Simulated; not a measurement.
# MnI2 (P-3m1): further runs

One crystal, MnI2, is run at these levels: PBE, LDA; tasks: band structure.

Program: an electronic-structure code. These are calculated values, not measurements. Logs are shortened: lines on timing, memory, paths and dates and some standing lists are left out, and cuts for length are marked.

### Step 1. Starting point

It takes space group P-3m1 (No. 164, trigonal). The conventional cell has a = 4.160 Å, b = 4.160 Å, c = 6.820 Å, α = 90.00°, β = 90.00°, γ = 120.00°. Around I (site symmetry 3m) lie 3 Mn at 2.95 Å. Mn (site symmetry -3m) is surrounded by 6 I at 2.95 Å.

### Step 2. Band structure, PBE, collinear spin, ferromagnetic start

The input, input.yaml:

```yaml
crystal:
  lattice:
    - [4.16, 0.0, 0.0]
    - [-2.08, 3.6026656797, 0.0]
    - [0.0, 0.0, 6.82]
  atoms:
    - { symbol: I, position: [0.6666666667, 0.3333333333, 0.75] }
    - { symbol: I, position: [0.3333333333, 0.6666666667, 0.25] }
    - { symbol: Mn, position: [0.0, 0.0, 0.0], spin: 4.0 }
kpoints:
  mp_grid: { grid: [7, 7, 4] }
  band_path:
    path:
      - [0.0, 0.0, 0.0]
      - [0.5, 0.0, 0.0]
      - [0.3333333333, 0.3333333333, 0.0]
      - [0.0, 0.0, 0.0]
      - [0.0, 0.0, 0.5]
      - [0.5, 0.0, 0.5]
      - [0.3333333333, 0.3333333333, 0.5]
      - [0.0, 0.0, 0.5]
    npoints: 12
scf:
  occupations: { method: fermi_dirac, width: 0.05 }
hamiltonian:
  xc: pbe
  pseudopotentials: { kind: all_electron, lapw: { basis_error: 0.002 } }
magnetization:
  spin_polarized: true
output:
  forces: true
  stress: true
  eigenvalues: true
```

Potentials or basis: all-electron LAPW, scalar-relativistic.

On the command line:

```
dft run input.yaml --threads 4 --pin off --max-ram 12288MiB --backend cpu --events-out ev --progress --plain --runs-dir out
```

Log:

```text
Warning: RAYON_NUM_THREADS=4 ignored (pool sized by the plan → 4); use --threads N
LAPW: plane waves up to 7.057 Å⁻¹, error target 2.0e-3 eV per atom; small_component_spin mean_spin; Mn in spheres of 1.465 Å, 15 of its electrons in bands, Dirac shells []; I in spheres of 1.480 Å, 25 of its electrons in bands, Dirac shells [] (how accurate: hamiltonian.pseudopotentials.lapw.basis_error, Limitations)
Engine: dft, aarch64-unknown-linux-gnu
Pseudopotentials: kind: all_electron
Pseudopotential: I, LAPW, valence charge 25, lapw/all_electron/scalar/gaussian/I, Koelling and Harmon's equation, gaussian nucleus
Pseudopotential: Mn, LAPW, valence charge 15, lapw/all_electron/scalar/gaussian/Mn, Koelling and Harmon's equation, gaussian nucleus
Functional definition: PBE
  parameter kappa = 0.804
  parameter beta = 0.06672455060314922
  exchange = pbe_x(kappa = kappa, mu = beta*pi^2/3)
  correlation = pbe_c(beta = beta)
Crystal: 3 atoms, lattice volume = 102.212 Å³
Basis set: ecut = 189.7325502079047 eV, 603 PW (Γ), exchange–correlation at level 2
Bands: 42, of which v1, the nominal top of the filled ones, is band 33 counted from 1 (32 counted from 0)
Symmetry: 12 space group operations
Space group: P-3m1 (ITA 164), of the structure as read, at distance tolerance 4.7e-5 Å
Magnetic group: BNS 164.85 (UNI 1315), of the structure as read, at distance tolerance 4.7e-5 Å
k-points: 28 of 196
Non-local potential: I, projectors of the file, none
Non-local potential: Mn, projectors of the file, none
Initial density: superposition of atomic densities (chi_scale 0.1, normalization cell, long waves kept (reshape's long-wave potential 0.18 eV rms))
Starting moments: Σ|m| = 4 μB on 1 of 3 sites
Initial wavefunctions: plane waves of lowest kinetic energy (no species holds an atomic orbital)
Functional: x = pbe(κ = 0.804, μ = 0.2195149727645171), c = pbe(β = 0.06672455060314922)
iter 1 solved again at ethr=2.07e-4 eV; its pass at ethr=1.00e-1 eV (dr2=1.35e-1 eV) is discarded
SCF iter   1: F=—  HF=-418813.213602 eV  |F-HF|=—  |Δ(HF+E_count)|=         —  Δρ=1.23e-2 (↑1.05e-2 ↓1.23e-2)  dr2=1.35e-1  dr2_m=1.00e-1  M=5.000 μB ∫|m|=5.000 μB  β_m=0.30  ethr=2.07e-4  ⟨swp⟩=3.0  Hψ=15530  notcnv=0
Mixer restart at iter 1: flushing history
preconditioner: auto → Resta (q_TF=auto, 2.530 Å⁻¹)  ε∞=4.1  [insulator: Δε(μ)=1.085 eV  Ē_g=9.618 eV  σ=0.050 eV  W_gap=1.00  n_scr=22 (ndim 8)  ℏωp=16.8 eV  f_vac=0.143  D(μ)=0.00/eV (n_scr^D=0)  ε∞_Penn≈4.1]
spin=Collinear: Resta preconditioning applied to the charge; magnetization (m = ρ↑ − ρ↓) channel mixes plain (no charge-response kernel on spin).
SCF iter   2: F=—  HF=-418813.158361 eV  |F-HF|=—  |Δ(HF+E_count)|=   5.52e-2  Δρ=9.59e-3 (↑6.95e-3 ↓9.59e-3)  dr2=1.04e-1  dr2_m=5.00e-2  M=5.000 μB ∫|m|=5.000 μB  β_m=0.57  ethr=2.07e-4  ⟨swp⟩=2.0  Hψ=7044  notcnv=0
SCF iter   3: F=—  HF=-418813.208079 eV  |F-HF|=—  |Δ(HF+E_count)|=   4.97e-2  Δρ=2.24e-3 (↑1.95e-3 ↓2.24e-3)  dr2=5.74e-2  dr2_m=6.30e-4  M=5.000 μB ∫|m|=5.001 μB  β_m=0.45  ethr=1.60e-4  ⟨swp⟩=2.5  Hψ=7261  notcnv=0
iter 4 solved again at ethr=7.53e-6 eV; its pass at ethr=8.83e-5 eV (dr2=4.90e-3 eV) is discarded
SCF iter   4: F=—  HF=-418813.163935 eV  |F-HF|=—  |Δ(HF+E_count)|=         —  Δρ=9.58e-4 (↑7.79e-4 ↓9.58e-4)  dr2=4.90e-3  dr2_m=7.38e-5  M=5.000 μB ∫|m|=5.001 μB  β_m=0.45  ethr=7.53e-6  ⟨swp⟩=2.0  Hψ=11889  notcnv=0
Mixer restart at iter 4: flushing history
SCF iter   5: F=—  HF=-418813.167066 eV  |F-HF|=—  |Δ(HF+E_count)|=         —  Δρ=6.65e-4 (↑5.79e-4 ↓6.65e-4)  dr2=2.60e-3  dr2_m=2.76e-5  M=5.000 μB ∫|m|=5.001 μB  β_m=0.70  ethr=7.53e-6  ⟨swp⟩=2.0  Hψ=6665  notcnv=0
the basis was enlarged: its passes take 594.0 KiB over the memory plan, 4 of 4 planned eigensolver slots
SCF iter   6: F=—  HF=-418813.169598 eV  |F-HF|=—  |Δ(HF+E_count)|=   2.53e-3  Δρ=2.38e-4 (↑2.17e-4 ↓2.38e-4)  dr2=3.98e-4  dr2_m=4.81e-6  M=5.000 μB ∫|m|=5.001 μB  β_m=0.60  ethr=3.99e-6  ⟨swp⟩=2.5  Hψ=6745  notcnv=0
SCF iter   7: F=—  HF=-418813.169722 eV  |F-HF|=—  |Δ(HF+E_count)|=   1.24e-4  Δρ=1.10e-4 (↑9.39e-5 ↓1.10e-4)  dr2=1.21e-4  dr2_m=3.13e-7  M=5.000 μB ∫|m|=5.001 μB  β_m=0.64  ethr=6.13e-7  ⟨swp⟩=3.0  Hψ=6921  notcnv=0
SCF iter   8: F=—  HF=-418813.169790 eV  |F-HF|=—  |Δ(HF+E_count)|=   6.76e-5  Δρ=4.19e-5 (↑2.88e-5 ↓4.19e-5)  dr2=1.14e-5  dr2_m=8.11e-8  M=5.000 μB ∫|m|=5.001 μB  β_m=0.74  ethr=1.87e-7  ⟨swp⟩=2.8  Hψ=6728  notcnv=0
SCF iter   9: F=—  HF=-418813.169805 eV  |F-HF|=—  |Δ(HF+E_count)|=   1.52e-5  Δρ=1.14e-5 (↑9.88e-6 ↓1.14e-5)  dr2=8.13e-7  dr2_m=8.57e-9  M=5.000 μB ∫|m|=5.001 μB  β_m=0.82  ethr=1.75e-8  ⟨swp⟩=3.0  Hψ=6903  notcnv=0
SCF iter  10: F=—  HF=-418813.169807 eV  |F-HF|=—  |Δ(HF+E_count)|=   1.88e-6  Δρ=4.28e-6 (↑3.98e-6 ↓4.28e-6)  dr2=1.37e-7  dr2_m=4.58e-10  M=5.000 μB ∫|m|=5.001 μB  β_m=0.79  ethr=1.25e-9  ⟨swp⟩=3.0  Hψ=7048  notcnv=0
SCF iter  11: F=-418813.169807 eV  HF=-418813.169807 eV  |F-HF|=4.07e-8  |Δ(HF+E_count)|=   2.93e-7  Δρ=1.27e-6 (↑1.27e-6 ↓1.18e-6)  dr2=1.43e-8  dr2_m=1.86e-11  M=5.000 μB ∫|m|=5.001 μB  ethr=2.11e-10  ⟨swp⟩=3.0  Hψ=7079  notcnv=0
SCF 1 converged in 11 iterations: F = -418813.169807 eV  dr2 = 1.43e-8
NSCF: frozen V_eff on 85 k-points
SCF converged after 11 iterations
Magnetization: 5.0000 μB (35.0000 up, 30.0000 down)
Absolute magnetization: 5.0011 μB (∫|ρ↑−ρ↓|)
Spin contamination: 0.0112 ħ² per cell (⟨S²⟩ above its minimum at these occupations)
Per-site moments (μB) at R_I (Å): [(0.11820810072568477, 1.4799675428298633), (0.11820810072568477, 1.4799675428298633), (4.5741697903948495, 1.4654624893916244)]
Free energy (F): -418813.169807 eV
Harris-Foulkes:  -418813.169807 eV  (|F-HF|=4.07e-8)
Internal energy: -418813.169806 eV  (E = F + TS)
E sigma→0 (E₀):  -418813.169807 eV
Entropy (-TS):   -0.000001 eV (-0.000 meV/atom)
Fermi energy:    8.380021 eV
--- Per-component energies (eV) ---
  E_band       = -3076.219885
  E_kinetic    = 441816.470551
  E_xc         = -11306.103984
  E_electrostatic = -849323.536373  (all electrons and nuclei)
  E_smearing   = -0.000001  (= −TS)
  E_closure    = 0.000000  (closes the sum)
  E_atoms      = -418799.493365  (free atoms, spherical and without spin; not in F)
  Σ components = -418813.169807   (vs F -418813.169807, Δ=0.00e0)
  Basis errors (estimates in eV, not in F): energy 8.9e-4 per atom: plane waves 8.0e-4 (4.6e-4 summed), levels above the bands 4.3e-68, relativity 5.9e-8, radial functions 8.9e-5, core shells 5.7e-10; eigenvalues (radial functions only) 3.6e-6; not estimated: angular momenta, meshes, grids; target (lapw.basis_error) 2.0e-3; muffin-tin radii Mn 1.465 Å, I 1.480 Å
--- Forces (eV/Å), atoms counted from 1 ---
  atom   1  I      0.00000000     0.00000000     0.38285974
  atom   2  I     -0.00000000    -0.00000000    -0.38285974
  atom   3  Mn     0.00000000     0.00000000     0.00000000
  max |Σ_I F_I| component: 3.29e-31 eV/Å
--- Stress (GPa, compression-positive) ---
       -0.429727       0.000000       0.000000
        0.000000      -0.429727       0.000000
        0.000000       0.000000      -0.508010
  P = ⅓ Tr σ = -0.4558 GPa (-4.558 kbar)
--- Band table (eV; the first three rows and the last of 56) ---
  k-point 0 ↑: bands = ["-166.9128", "-166.9128", "-113.9072", "-113.9072", "-113.9072", "-113.9072", "-113.8995", "-113.8995", "-73.6102", "-42.3640", "-42.3640", "-42.3548", "-36.7070", "-36.7070", "-36.7069", "-36.7069", "-36.7006", "-36.7006", "-36.6999", "-36.6999", "-36.6977", "-36.6973", "-5.0783", "-4.3629", "3.1711", "4.5069", "4.5069", "5.2311", "5.2311", "5.4357", "6.9556", "6.9556", "7.0152", "7.6724", "7.6724", "10.5133", "11.8565", "13.9243", "13.9243", "15.7177", "16.5737", "16.5737"]
  k-point 1 ↑: bands = ["-166.9128", "-166.9128", "-113.9072", "-113.9072", "-113.9072", "-113.9072", "-113.8995", "-113.8995", "-73.6102", "-42.3640", "-42.3640", "-42.3548", "-36.7070", "-36.7070", "-36.7069", "-36.7069", "-36.7005", "-36.7005", "-36.7000", "-36.7000", "-36.6976", "-36.6974", "-5.0027", "-4.4655", "3.4763", "4.5152", "4.5152", "5.2306", "5.2306", "5.4354", "6.3373", "6.8817", "6.8817", "7.7537", "7.7537", "11.1490", "11.9262", "13.8140", "13.8140", "15.4713", "16.1701", "16.1701"]
  k-point 2 ↑: bands = ["-166.9128", "-166.9128", "-113.9072", "-113.9072", "-113.9072", "-113.9072", "-113.8995", "-113.8995", "-73.6102", "-42.3640", "-42.3640", "-42.3548", "-36.7070", "-36.7070", "-36.7069", "-36.7069", "-36.7003", "-36.7003", "-36.7001", "-36.7001", "-36.6975", "-36.6975", "-4.8795", "-4.6151", "3.9229", "4.5237", "4.5237", "5.2300", "5.2300", "5.4292", "5.6190", "6.8187", "6.8187", "7.8243", "7.8243", "11.7832", "11.9469", "13.7134", "13.7134", "15.1736", "15.7517", "15.9189"]
  k-point 27 ↓: bands = ["-166.8999", "-166.8999", "-113.8938", "-113.8938", "-113.8938", "-113.8938", "-113.8863", "-113.8863", "-68.8248", "-37.6687", "-37.6686", "-37.6568", "-36.6863", "-36.6859", "-36.6859", "-36.6855", "-36.6805", "-36.6801", "-36.6800", "-36.6799", "-36.6767", "-36.6767", "-4.1497", "-4.1262", "4.0439", "4.3211", "4.7374", "5.1438", "6.1307", "6.1591", "9.4571", "9.5363", "9.6460", "10.0852", "10.2507", "12.6174", "13.2630", "13.5725", "14.9159", "15.4449", "16.3736", "16.4780"]
```

Run time: 21 s. Hardware: 4 threads of Arm Neoverse V1, shared host; peak memory 0.53 GiB.

Results:

```yaml
Free_energy: -418813.1698 eV
Pressure: -0.5 GPa
Largest_force: 0.383 eV/Å
Band_gap_on_the_k_mesh: 1.18 eV, indirect (least direct gap 1.32 eV)
Band_gap_along_the_path: 1.16 eV, indirect (least direct gap 1.30 eV)
Net_moment: 5.00 μB per cell
Absolute_moment: 5.00 μB per cell
Site_moments: I +0.12; Mn +4.57 μB
```

Forces on the atoms (eV/Å):
```
I    0.000  0.000  0.383
I    0.000  0.000 -0.383
Mn   0.000  0.000  0.000
```

Stress tensor (GPa, compression positive):
```
-0.43  0.00  0.00
 0.00 -0.43  0.00
 0.00  0.00 -0.51
```

Levels at the corners of the path, in eV from the valence-band top:
Spin up:
```tsv
point	band 33	band 34	band 35	band 36	band 37	band 38
Γ	-0.81	-0.15	-0.15	2.69	4.03	6.10
M	-2.15	-0.63	-0.14	2.94	4.53	5.36
K	-1.99	-1.03	-1.03	2.86	6.61	6.61
Γ	-0.81	-0.15	-0.15	2.69	4.03	6.10
A	-1.01	0.00	0.00	3.96	4.12	5.89
L	-1.91	-0.44	-0.41	2.60	4.34	5.26
H	-2.20	-0.34	-0.34	3.83	4.99	4.99
A	-1.01	0.00	0.00	3.96	4.12	5.89
```
Spin down:
| point | band 28 | band 29 | band 30 | band 31 | band 32 | band 33 |
| --- | --- | --- | --- | --- | --- | --- |
| Γ | -0.75 | -0.75 | -0.69 | 1.45 | 1.45 | 1.52 |
| M | -2.03 | -1.98 | -1.68 | 1.16 | 1.81 | 1.85 |
| K | -2.46 | -2.24 | -2.24 | 1.64 | 1.83 | 1.83 |
| Γ | -0.75 | -0.75 | -0.69 | 1.45 | 1.45 | 1.52 |
| A | -1.63 | -0.88 | -0.88 | 1.45 | 1.45 | 1.56 |
| L | -1.91 | -1.75 | -1.74 | 1.17 | 1.80 | 1.86 |
| H | -2.86 | -1.67 | -1.67 | 1.67 | 1.77 | 1.77 |
| A | -1.63 | -0.88 | -0.88 | 1.45 | 1.45 | 1.56 |

Caveat: spin-orbit coupling is left out, which moves the levels of the heavy elements; the cell's inner coordinates are idealised or old, which leaves forces on the atoms; this functional lacks dispersion, which binds the layers, so the pressure and a relaxed spacing across them are unreliable.

[end of part 1 of 2]
